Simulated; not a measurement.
# InTe (Fm-3m): equation of state

How stiff is InTe in PBE, and what volume does it want? The cell is scaled to several volumes.

Everything below comes from runs of the program. Logs are shortened: lines on timing, memory, paths and dates and some standing lists are left out, and cuts for length are marked.

## Step 1: The structure

Symmetry: Fm-3m, No. 225, cubic system. Conventional cell: a = 6.160 Å, b = 6.160 Å, c = 6.160 Å, α = 90.00°, β = 90.00°, γ = 90.00°. Te (site symmetry m-3m) is surrounded by 6 In at 3.08 Å. Around In (site symmetry m-3m) lie 6 Te at 3.08 Å.

## Step 2: Single point, PBE, 27.47 Å³/atom (volume scaled by 0.94)

input.yaml

```yaml
crystal:
  lattice:
    - [0.0, 3.0171252148, 3.0171252148]
    - [3.0171252148, 0.0, 3.0171252148]
    - [3.0171252148, 3.0171252148, 0.0]
  atoms:
    - { symbol: Te, position: [0.5, 0.5, 0.5] }
    - { symbol: In, position: [0.0, 0.0, 0.0] }
hamiltonian:
  xc: pbe
  pseudopotentials: { kind: paw }
kpoints:
  mp_grid: { grid: [8, 8, 8] }
scf:
  occupations: { method: fermi_dirac, width: 0.05 }
output:
  forces: true
  stress: true
  eigenvalues: true
```

Potentials or basis: built-in PAW.

Started as:

```sh
$ dft run input.yaml --threads 1 --pin off --max-ram 2560MiB --backend cpu --events-out ev --progress --plain --runs-dir out
```

What it wrote:

```text
Warning: RAYON_NUM_THREADS=1 ignored (pool sized by the plan → 1); use --threads N
Engine: dft, x86_64-unknown-linux-gnu
Pseudopotentials: kind: paw
Pseudopotential: Te, paw, valence charge 16, recommended cutoff 420 eV (normal), Te.paw
Pseudopotential: In, paw, valence charge 13, recommended cutoff 420 eV (normal), In.paw
Functional definition: PBE
  parameter kappa = 0.804
  parameter beta = 0.06672455060314922
  exchange = pbe_x(kappa = kappa, mu = beta*pi^2/3)
  correlation = pbe_c(beta = beta)
Crystal: 2 atoms, lattice volume = 54.930 Å³
Basis set: ecut = 420 eV, 1067 PW (Γ), exchange–correlation on 60×60×60 points (8 copies of the dense FFT grid, shifted against one another)
Bands: 19, of which v1, the nominal top of the filled ones, is band 15 counted from 1 (14 counted from 0)
Symmetry: 48 space group operations
Space group: Fm-3m (ITA 225), of the structure as read, at distance tolerance 3.8e-5 Å
k-points: 29 of 512
Non-local potential: Te, projectors of the file, l = 0: 2, l = 1: 2, l = 2: 2, l = 3: 2
Non-local potential: In, projectors of the file, l = 0: 2, l = 1: 2, l = 2: 2, l = 3: 2
PAW form: soft (Blöchl's): semilocal exchange-correlation on the pseudo side does not see the compensation charge
PAW one-centre angular grid: Te, 590 points (default); XC on 64 Gauss nodes
PAW one-centre angular grid: In, 590 points (default); XC on 64 Gauss nodes
Initial density: superposition of atomic densities (neutral atoms: chi_scale 0, normalization atom), corrected by the library's trained network
Initial wavefunctions: pseudopotential atomic-orbital guess
Functional: x = pbe(κ = 0.804, μ = 0.2195149727645171), c = pbe(β = 0.06672455060314922)
SCF iter   1: F=—  HF=-12578.247057 eV  |F-HF|=—  |Δ(HF+E_count)|=         —  Δρ=1.07e-3  dr2=4.05e-4  ethr=1.77e-3  ⟨swp⟩=6.2  Hψ=2871  notcnv=0
preconditioner: auto → none  [insulator: Δε(μ)=0.143 eV  Ē_g=14.635 eV  σ=0.050 eV  W_gap=0.57  n_scr=14 (ndim 8)  ℏωp=21.8 eV  f_vac=0.006  D(μ)=1.23/eV (n_scr^D=8)  ε∞_Penn≈3.2]
SCF iter   2: F=—  HF=-12578.245828 eV  |F-HF|=—  |Δ(HF+E_count)|=   1.23e-3  Δρ=4.94e-4  dr2=1.82e-4  ethr=1.40e-6  ⟨swp⟩=2.1  Hψ=1216  notcnv=0
SCF iter   3: F=—  HF=-12578.245845 eV  |F-HF|=—  |Δ(HF+E_count)|=   1.72e-5  Δρ=2.20e-4  dr2=1.45e-5  ethr=6.29e-7  ⟨swp⟩=2.0  Hψ=972  notcnv=0
SCF iter   4: F=—  HF=-12578.245871 eV  |F-HF|=—  |Δ(HF+E_count)|=   2.56e-5  Δρ=9.22e-5  dr2=3.26e-6  ethr=5.00e-8  ⟨swp⟩=2.0  Hψ=682  notcnv=0
SCF iter   5: F=—  HF=-12578.245871 eV  |F-HF|=—  |Δ(HF+E_count)|=   2.18e-7  Δρ=1.67e-5  dr2=2.28e-7  ethr=1.12e-8  ⟨swp⟩=2.0  Hψ=963  notcnv=0
SCF iter   6: F=-12578.245871 eV  HF=-12578.245871 eV  |F-HF|=3.36e-8  |Δ(HF+E_count)|=   9.50e-8  Δρ=8.38e-6  dr2=3.16e-8  ethr=3.45e-10  ⟨swp⟩=6.0  Hψ=2497  notcnv=0
SCF 1 converged in 6 iterations: F = -12578.245871 eV  dr2 = 3.16e-8
SCF converged after 6 iterations
Free energy (F): -12578.245871 eV
Harris-Foulkes:  -12578.245871 eV  (|F-HF|=3.36e-8)
Internal energy: -12578.235786 eV  (E = F + TS)
E sigma→0 (E₀):  -12578.240829 eV
Entropy (-TS):   -0.010084 eV (-5.042 meV/atom)
Fermi energy:    11.050812 eV
--- Per-component energies (eV) ---
  E_band       = -252.531199
  E_kinetic    = 424.631282
  E_local      = -2226.108001  (includes V_loc(G=0)·N_el)
  E_nonlocal   = 56.846059
  E_hartree    = 1189.235517
  E_xc         = -341.185274
  E_vxc        = -205.447635  (∫ρ·V_xc dr)
  E_paw        = -8815.811261  (= ΣΔE_a)
  E_vpaw       = -680.912918  (= ΣTr[D̂ρ^β])
  E_aug_tail   = -0.000153  (compensation charges beyond the density's cutoff)
  E_ewald      = -2865.843956
  E_smearing   = -0.010084  (= −TS)
  E_closure    = -0.000000  (closes the sum)
  Σ components = -12578.245871   (vs F -12578.245871, Δ=0.00e0)
--- Forces (eV/Å), atoms counted from 1 ---
  atom   1  Te     0.00000000    -0.00000000    -0.00000000
  atom   2  In    -0.00000000     0.00000000     0.00000000
  max |Σ_I F_I| component: 2.97e-29 eV/Å
--- Stress (GPa, compression-positive) ---
        6.893995       0.000000      -0.000000
        0.000000       6.893995      -0.000000
        0.000000      -0.000000       6.893995
  P = ⅓ Tr σ = 6.8940 GPa (68.940 kbar)
--- Band table (eV; the first three rows and the last of 29) ---
  k-point 0: bands = ["-26.2822", "-26.2822", "-26.2776", "-26.2776", "-26.2776", "-3.9225", "-3.9225", "-3.8957", "-3.8957", "-3.8957", "-2.1804", "8.9755", "9.1416", "9.1416", "9.1416", "16.3710", "16.3710", "16.3710", "16.4109"]
  k-point 1: bands = ["-26.2821", "-26.2821", "-26.2775", "-26.2774", "-26.2774", "-3.9282", "-3.9282", "-3.8960", "-3.8914", "-3.8914", "-2.0371", "7.2250", "9.1650", "9.1650", "10.6716", "15.2223", "15.3785", "15.3785", "16.5636"]
  k-point 2: bands = ["-26.2820", "-26.2820", "-26.2772", "-26.2769", "-26.2769", "-3.9438", "-3.9438", "-3.8973", "-3.8794", "-3.8794", "-1.6376", "5.4717", "9.2447", "9.2447", "11.6634", "14.0797", "14.0797", "14.1809", "16.9344"]
  k-point 28: bands = ["-26.2825", "-26.2814", "-26.2767", "-26.2767", "-26.2752", "-4.1105", "-3.9360", "-3.8839", "-3.8839", "-3.8426", "-0.0986", "5.1356", "6.0831", "6.0831", "11.3423", "13.5185", "16.2121", "16.2121", "19.4307"]
```

Run time: 1 s. Hardware: 1 thread of INTEL XEON PLATINUM 8581C at 2.30GHz (Emerald Rapids), shared host; peak memory 0.37 GiB.

Results:

| Property | Result |
| --- | --- |
| Free energy | -12578.2459 eV |
| Pressure | 6.9 GPa |
| Band gap on the k mesh | none (metal or under the smearing width) |

## Step 3: Single point, PBE, 28.05 Å³/atom (volume scaled by 0.96)

input.yaml: that of step 2 with these lines changed.

```diff
@@ -2,5 +2,5 @@
   lattice:
-    - [0.0, 3.0171252148, 3.0171252148]
-    - [3.0171252148, 0.0, 3.0171252148]
-    - [3.0171252148, 3.0171252148, 0.0]
+    - [0.0, 3.0383732756, 3.0383732756]
+    - [3.0383732756, 0.0, 3.0383732756]
+    - [3.0383732756, 3.0383732756, 0.0]
   atoms:
```

Potentials or basis: built-in PAW.

Started as:

```sh
$ dft run input.yaml --threads 1 --pin off --max-ram 2560MiB --backend cpu --events-out ev --progress --plain --runs-dir out
```

Run time: 1.5 s. Hardware: 1 thread of INTEL XEON PLATINUM 8581C at 2.30GHz (Emerald Rapids), shared host; peak memory 0.38 GiB.

It converged, with:

| Quantity | Value |
| --- | --- |
| Free energy | -12578.2908 eV |
| Pressure | 5.4 GPa |
| Band gap on the k mesh | none (metal or under the smearing width) |

## Step 4: Single point, PBE, 28.63 Å³/atom (volume scaled by 0.98)

input.yaml: that of step 3 with these lines changed.

```diff
@@ -2,5 +2,5 @@
   lattice:
-    - [0.0, 3.0383732756, 3.0383732756]
-    - [3.0383732756, 0.0, 3.0383732756]
-    - [3.0383732756, 3.0383732756, 0.0]
+    - [0.0, 3.0593282362, 3.0593282362]
+    - [3.0593282362, 0.0, 3.0593282362]
+    - [3.0593282362, 3.0593282362, 0.0]
   atoms:
```

Started as:

```sh
$ dft run input.yaml --threads 1 --pin off --max-ram 2560MiB --backend cpu --events-out ev --progress --plain --runs-dir out
```

Run time: 1.3 s. Hardware: 1 thread of INTEL XEON PLATINUM 8581C at 2.30GHz (Emerald Rapids), shared host; peak memory 0.38 GiB.

The run converged. Its results:

| Property | Result |
| --- | --- |
| Free energy | -12578.3257 eV |
| Pressure | 4.2 GPa |
| Band gap on the k mesh | none (metal or under the smearing width) |

## Step 5: Single point, PBE, 29.22 Å³/atom

input.yaml: that of step 4 with these lines changed.

```diff
@@ -2,5 +2,5 @@
   lattice:
-    - [0.0, 3.0593282362, 3.0593282362]
-    - [3.0593282362, 0.0, 3.0593282362]
-    - [3.0593282362, 3.0593282362, 0.0]
+    - [0.0, 3.08, 3.08]
+    - [3.08, 0.0, 3.08]
+    - [3.08, 3.08, 0.0]
   atoms:
@@ -19 +19,5 @@
   eigenvalues: true
+  write_density: true
+  write_potential: true
+  elf: true
+  volumetric_format: npy
```

Started as:

```sh
$ dft run input.yaml --threads 1 --pin off --max-ram 2560MiB --backend cpu --events-out ev --progress --plain --runs-dir out
```

Run time: 1.4 s. Hardware: 1 thread of INTEL XEON PLATINUM 8581C at 2.30GHz (Emerald Rapids), shared host; peak memory 0.39 GiB.

The run converged. Its results:

* Free energy: -12578.3519 eV
* Pressure: 3.0 GPa
* Band gap on the k mesh: none (metal or under the smearing width)

## Step 6: Single point, PBE, 29.80 Å³/atom (volume scaled by 1.02)

input.yaml: that of step 5 with these lines changed.

```diff
@@ -2,5 +2,5 @@
   lattice:
-    - [0.0, 3.08, 3.08]
-    - [3.08, 0.0, 3.08]
-    - [3.08, 3.08, 0.0]
+    - [0.0, 3.1003979454, 3.1003979454]
+    - [3.1003979454, 0.0, 3.1003979454]
+    - [3.1003979454, 3.1003979454, 0.0]
   atoms:
@@ -19,5 +19 @@
   eigenvalues: true
-  write_density: true
-  write_potential: true
-  elf: true
-  volumetric_format: npy
```

Potentials or basis: built-in PAW.

Started as:

```sh
$ dft run input.yaml --threads 1 --pin off --max-ram 2560MiB --backend cpu --events-out ev --progress --plain --runs-dir out
```

Wall time 1.1 s (1 thread of INTEL XEON PLATINUM 8581C at 2.30GHz (Emerald Rapids), shared host); peak memory 0.38 GiB.

Results (log left out):

```yaml
Free_energy: -12578.3701 eV
Pressure: 2.0 GPa
Band_gap_on_the_k_mesh: none (metal or under the smearing width)
```

## Step 7: Single point, PBE, 30.39 Å³/atom (volume scaled by 1.04)

input.yaml: that of step 6 with these lines changed.

```diff
@@ -2,5 +2,5 @@
   lattice:
-    - [0.0, 3.1003979454, 3.1003979454]
-    - [3.1003979454, 0.0, 3.1003979454]
-    - [3.1003979454, 3.1003979454, 0.0]
+    - [0.0, 3.1205309638, 3.1205309638]
+    - [3.1205309638, 0.0, 3.1205309638]
+    - [3.1205309638, 3.1205309638, 0.0]
   atoms:
```

Started as:

```sh
$ dft run input.yaml --threads 1 --pin off --max-ram 2560MiB --backend cpu --events-out ev --progress --plain --runs-dir out
```

Run time: 1.3 s. Hardware: 1 thread of INTEL XEON PLATINUM 8581C at 2.30GHz (Emerald Rapids), shared host; peak memory 0.38 GiB.

It converged, with:

- Free energy: -12578.3814 eV
- Pressure: 1.1 GPa
- Band gap on the k mesh: none (metal or under the smearing width)

## Step 8: Single point, PBE, 30.97 Å³/atom (volume scaled by 1.06)

input.yaml: that of step 7 with these lines changed.

```diff
@@ -2,5 +2,5 @@
   lattice:
-    - [0.0, 3.1205309638, 3.1205309638]
-    - [3.1205309638, 0.0, 3.1205309638]
-    - [3.1205309638, 3.1205309638, 0.0]
+    - [0.0, 3.1404074931, 3.1404074931]
+    - [3.1404074931, 0.0, 3.1404074931]
+    - [3.1404074931, 3.1404074931, 0.0]
   atoms:
```

Potentials or basis: built-in PAW.

Started as:

```sh
$ dft run input.yaml --threads 1 --pin off --max-ram 2560MiB --backend cpu --events-out ev --progress --plain --runs-dir out
```

What it wrote:

```text
Warning: RAYON_NUM_THREADS=1 ignored (pool sized by the plan → 1); use --threads N
Engine: dft, x86_64-unknown-linux-gnu
Pseudopotentials: kind: paw
Pseudopotential: Te, paw, valence charge 16, recommended cutoff 420 eV (normal), Te.paw
Pseudopotential: In, paw, valence charge 13, recommended cutoff 420 eV (normal), In.paw
Functional definition: PBE
  parameter kappa = 0.804
  parameter beta = 0.06672455060314922
  exchange = pbe_x(kappa = kappa, mu = beta*pi^2/3)
  correlation = pbe_c(beta = beta)
Crystal: 2 atoms, lattice volume = 61.942 Å³
Basis set: ecut = 420 eV, 1243 PW (Γ), exchange–correlation on 60×60×60 points (8 copies of the dense FFT grid, shifted against one another)
Bands: 19, of which v1, the nominal top of the filled ones, is band 15 counted from 1 (14 counted from 0)
Symmetry: 48 space group operations
Space group: Fm-3m (ITA 225), of the structure as read, at distance tolerance 4.0e-5 Å
k-points: 29 of 512
Non-local potential: Te, projectors of the file, l = 0: 2, l = 1: 2, l = 2: 2, l = 3: 2
Non-local potential: In, projectors of the file, l = 0: 2, l = 1: 2, l = 2: 2, l = 3: 2
PAW form: soft (Blöchl's): semilocal exchange-correlation on the pseudo side does not see the compensation charge
PAW one-centre angular grid: Te, 590 points (default); XC on 64 Gauss nodes
PAW one-centre angular grid: In, 590 points (default); XC on 64 Gauss nodes
Initial density: superposition of atomic densities (neutral atoms: chi_scale 0, normalization atom), corrected by the library's trained network
Initial wavefunctions: pseudopotential atomic-orbital guess
Functional: x = pbe(κ = 0.804, μ = 0.2195149727645171), c = pbe(β = 0.06672455060314922)
SCF iter   1: F=—  HF=-12578.387858 eV  |F-HF|=—  |Δ(HF+E_count)|=         —  Δρ=9.28e-4  dr2=7.37e-4  ethr=1.77e-3  ⟨swp⟩=6.2  Hψ=2883  notcnv=0
preconditioner: auto → LDOS  [metal: Δε(μ)=0.104 eV  Ē_g=14.162 eV  σ=0.050 eV  W_gap=0.48  n_scr=14 (ndim 8)  ℏωp=20.6 eV  f_vac=0.012  D(μ)=1.39/eV (n_scr^D=14)  β→1.0]
SCF iter   2: F=—  HF=-12578.386477 eV  |F-HF|=—  |Δ(HF+E_count)|=   1.38e-3  Δρ=7.96e-4  dr2=3.48e-4  ethr=2.54e-6  ⟨swp⟩=2.1  Hψ=1240  notcnv=0
SCF iter   3: F=—  HF=-12578.386352 eV  |F-HF|=—  |Δ(HF+E_count)|=   1.26e-4  Δρ=3.06e-4  dr2=7.19e-5  ethr=1.20e-6  ⟨swp⟩=2.0  Hψ=973  notcnv=0
SCF iter   4: F=—  HF=-12578.386325 eV  |F-HF|=—  |Δ(HF+E_count)|=   2.64e-5  Δρ=1.32e-4  dr2=8.44e-6  ethr=2.48e-7  ⟨swp⟩=2.0  Hψ=792  notcnv=0
SCF iter   5: F=—  HF=-12578.386320 eV  |F-HF|=—  |Δ(HF+E_count)|=   4.85e-6  Δρ=5.35e-5  dr2=1.48e-6  ethr=2.91e-8  ⟨swp⟩=2.0  Hψ=894  notcnv=0
SCF iter   6: F=-12578.386320 eV  HF=-12578.386320 eV  |F-HF|=1.15e-9  |Δ(HF+E_count)|=   7.87e-7  Δρ=3.75e-6  dr2=8.75e-9  ethr=3.45e-10  ⟨swp⟩=4.9  Hψ=2973  notcnv=0
SCF 1 converged in 6 iterations: F = -12578.386320 eV  dr2 = 8.75e-9
SCF converged after 6 iterations
Free energy (F): -12578.386320 eV
Harris-Foulkes:  -12578.386320 eV  (|F-HF|=1.15e-9)
Internal energy: -12578.375190 eV  (E = F + TS)
E sigma→0 (E₀):  -12578.380755 eV
Entropy (-TS):   -0.011130 eV (-5.565 meV/atom)
Fermi energy:    9.085703 eV
--- Per-component energies (eV) ---
  E_band       = -298.203153
  E_kinetic    = 421.348051
  E_local      = -2403.322682  (includes V_loc(G=0)·N_el)
  E_nonlocal   = 56.586187
  E_hartree    = 1255.512777
  E_xc         = -339.636437
  E_vxc        = -203.304268  (∫ρ·V_xc dr)
  E_paw        = -8815.522785  (= ΣΔE_a)
  E_vpaw       = -680.531998  (= ΣTr[D̂ρ^β])
  E_aug_tail   = -0.000144  (compensation charges beyond the density's cutoff)
  E_ewald      = -2753.340157
  E_smearing   = -0.011130  (= −TS)
  E_closure    = 0.000000  (closes the sum)
  Σ components = -12578.386320   (vs F -12578.386320, Δ=0.00e0)
--- Forces (eV/Å), atoms counted from 1 ---
  atom   1  Te     0.00000000    -0.00000000    -0.00000000
  atom   2  In    -0.00000000     0.00000000    -0.00000000
  max |Σ_I F_I| component: 3.85e-29 eV/Å
--- Stress (GPa, compression-positive) ---
        0.273243      -0.000000      -0.000000
       -0.000000       0.273243       0.000000
        0.000000       0.000000       0.273243
  P = ⅓ Tr σ = 0.2732 GPa (2.732 kbar)
--- Band table (eV; the first three rows and the last of 29) ---
  k-point 0: bands = ["-27.8658", "-27.8658", "-27.8639", "-27.8639", "-27.8639", "-5.6066", "-5.6066", "-5.5894", "-5.5894", "-5.5894", "-3.2015", "6.5856", "7.5097", "7.5097", "7.5097", "14.2134", "14.2134", "14.2134", "14.6520"]
  k-point 1: bands = ["-27.8657", "-27.8657", "-27.8638", "-27.8638", "-27.8638", "-5.6099", "-5.6099", "-5.5892", "-5.5866", "-5.5866", "-3.0854", "5.4208", "7.5273", "7.5273", "8.5197", "13.2560", "13.3785", "13.3785", "14.7275"]
  k-point 2: bands = ["-27.8657", "-27.8657", "-27.8637", "-27.8635", "-27.8635", "-5.6188", "-5.6188", "-5.5893", "-5.5789", "-5.5789", "-2.7681", "3.9782", "7.5873", "7.5873", "9.4805", "12.1247", "12.2213", "12.2213", "15.0825"]
  k-point 28: bands = ["-27.8659", "-27.8653", "-27.8634", "-27.8634", "-27.8626", "-5.7129", "-5.6132", "-5.5809", "-5.5809", "-5.5555", "-1.6793", "3.7705", "4.9244", "4.9244", "9.2684", "11.5948", "14.3387", "14.3387", "16.8583"]
```

Wall time 1.3 s (1 thread of INTEL XEON PLATINUM 8581C at 2.30GHz (Emerald Rapids), shared host); peak memory 0.37 GiB.

Results:

```yaml
Free_energy: -12578.3863 eV
Pressure: 0.3 GPa
Band_gap_on_the_k_mesh: none (metal or under the smearing width)
```

## Step 9: Equation of state, PBE

Potentials or basis: built-in PAW.

This step only gathers the single runs of the series.

What came out:

* Equilibrium volume: 31.19 Å³/atom (rough: see the caveat)
* Bulk modulus: 39 GPa (rough)

Energy against volume, from the lowest point:
| volume (Å³/atom) | energy (meV/atom) |
| --- | --- |
| 27.465 | 70.22 |
| 28.049 | 47.77 |
| 28.634 | 30.30 |
| 29.218 | 17.22 |
| 29.802 | 8.09 |
| 30.387 | 2.47 |
| 30.971 | 0.00 |

Caveat: the minimum lies near or beyond the end of the volumes run. The run has no spin-orbit coupling, so splittings on Te are missing.
